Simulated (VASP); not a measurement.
Crystal: Ta2GaC.

```xyz
8
Lattice="3.1113 0.0000 0.0000 -1.5557 2.6945 0.0000 0.0000 0.0000 13.5634" Properties=species:S:1:pos:R:3 pbc="T T T"
Ta    0.0000    1.7963   12.3345
Ta    1.5557    0.8982    1.2289
Ta    1.5557    0.8982    5.5528
Ta    0.0000    1.7963    8.0106
Ga    1.5557    0.8982   10.1726
Ga    0.0000    1.7963    3.3909
C     0.0000    0.0000    6.7817
C     0.0000    0.0000    0.0000
```

The cell comes from a database or a generator and needn't be the stable form of this composition.

```yaml
Program: VASP 6.6.1
Task: single point
Functional: PBE
Potentials_or_basis: VASP PAW PBE potentials, release 64 (Ta_pv, Ga_d, C)
Cutoff: 520 eV
k_mesh: 10 × 10 × 2
Occupations: fermi-dirac, width 0.05 eV
Spin: no spin polarisation
```

On this cell: pressure 3.1 GPa; largest force 0.147 eV/Å; band gap on the k mesh none (metal or under the smearing width).

The same run follows on a disturbed copy (atoms moved at random, drawn with an rms of 0.05 Å):

```
Ta Ga C
1.0
     3.11135    0.00000    0.00000
    -1.55567    2.69451    0.00000
     0.00000    0.00000   13.56342
Ta Ga C
4 2 2
Direct
  0.32042 0.66694 0.90645
  0.66117 0.32741 0.08701
  0.66830 0.33674 0.41377
  0.33876 0.67959 0.59353
  0.66851 0.32354 0.74752
  0.33386 0.65666 0.24883
  0.98436 0.99551 0.49812
  0.99197 0.00466 0.00079
```

Question: What does the disturbed cell give?

Answer: The energy (extrapolated to zero smearing) moves by +19.2 meV/atom; pressure 4.2 GPa; largest force 1.601 eV/Å; band gap on the k mesh none (metal or under the smearing width).

Forces on the atoms (eV/Å):
```
Ta   0.159  0.084  0.522
Ta  -0.264  0.307  0.642
Ta  -0.437 -0.232 -1.182
Ta  -0.326 -0.491 -0.961
Ga  -0.127  0.123  0.469
Ga  -0.084  0.055  0.217
C    0.830  0.580  1.241
C    0.250 -0.427 -0.948
```

Stress tensor (GPa, compression positive):
```
 4.18 -0.24 -0.32
-0.24  4.11  0.15
-0.32  0.15  4.21
```

Time and hardware: of two timed runs behind this (PBE single point; inputs of 8 atoms), the shorter took 71 s of wall time and the longer 5.4 min, on one MPI rank of Intel Xeon 6975P-C (Granite Rapids). Launch command: `mpirun -np 1 vasp_std > vasp.out`. The hosts were shared with other jobs.
